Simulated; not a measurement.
**BaO: a sweep of one setting**

```
Ba O
1.0
     0.00000    2.75000    2.75000
     2.75000    0.00000    2.75000
     2.75000    2.75000    0.00000
Ba O
1 1
Direct
  0.00000 0.00000 0.00000
  0.50000 0.50000 0.50000
```

Atom numbers follow the list: Ba1, O2.

The cell is COD entry 5910030, as deposited and not checked against the literature; nothing was relaxed. It differs from other determinations.

Spin–orbit coupling is left out, though it moves levels of the heavy atoms by tenths of an eV or more.

The calculation used DFT, PBE, all-electron LAPW, scalar-relativistic.

Sampling and basis: a Γ-centred 8×8×8 k mesh, Fermi–Dirac smearing of 0.02 eV, basis error target 0.5 meV/atom, no spin polarisation. One setting is then changed at a time.

```tsv
basis error target (meV/atom)	free energy less the base's (meV/atom)	P (GPa)	gap on the mesh (eV)	cutoff chosen (eV)
0.5 (base)	0.0	3.03	1.968	216
3	0.7	3.04	1.968	172
10	2.4	3.05	1.969	145
30	8.1	3.09	1.969	122
0.1	-0.1	3.03	1.968	259
```

Run times: 5 timed runs behind this (inputs of 2 atoms) needed 2.8 to 20 s of wall time each (median 4.4 s), on one thread of Intel Xeon Platinum 8488C (Sapphire Rapids), where recorded. Some hosts were shared, and the program was a development build.
